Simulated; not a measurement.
VPt$_{2}$: strain energy, fitted

VPt$_{2}$, Immm, a = 2.707 Å, b = 3.784 Å, c = 8.300 Å. The structure is a COD entry; whether it is the stable form wasn't checked. The program: PBEsol, PAW, 420 eV, Γ-centred 14×10×4 mesh on 6 atoms, Gaussian smearing 0.10 eV; no spin polarisation. Series: biaxial strain in the a-b plane, c and atoms relaxed; x is the strain in per cent. y is the free energy over the unstrained cell, V0 = 14.174 Å³/atom.

| x (%) | y (meV/atom) |
| --- | --- |
| -6.0 | ? |
| -4.0 | 76.84 |
| -2.0 | 18.47 |
| 0.0 | 0.00 |
| 2.0 | 17.50 |
| 4.0 | 65.82 |
| 6.0 | 139.26 |

Question: Fit y = c2 x² + c3 x³ to the other rows, turn c2 into a modulus, and predict the missing energy.

Answer: Least squares on the rows shown. y = 4.4397 x² − 0.093792 x³. In eV per unit strain² c2 is 44.40; M is the biaxial modulus (E = M V0 ε²): 44.40 × 160.2 / (14.174) = 502 GPa. At x = -6.0 the fit asked for gives 180.09 meV/atom. The run gave 175.99 meV/atom, so the fit is 4.10 meV/atom too high, 2.3 % of the span of the series, against an rms of 0.45 meV/atom on the fitted rows. The row lies outside the fitted range. With a term in x⁴ added, a fit to the same known rows predicts 176.32 meV/atom, so most of the miss is curvature that the known rows already hold.

Spin–orbit coupling is left out, which can shift energies with elements as heavy as these.

Wall time of the runs with 6 atoms in the input, where recorded: PBEsol single point, 34 s on one thread of Arm Neoverse V1; PBEsol cell relaxation (6 runs), 6.3 to 7.9 min each on one thread of Arm Neoverse N1. This isn't a like-for-like benchmark. The hosts were shared, so the times are rough. The program was a development build.
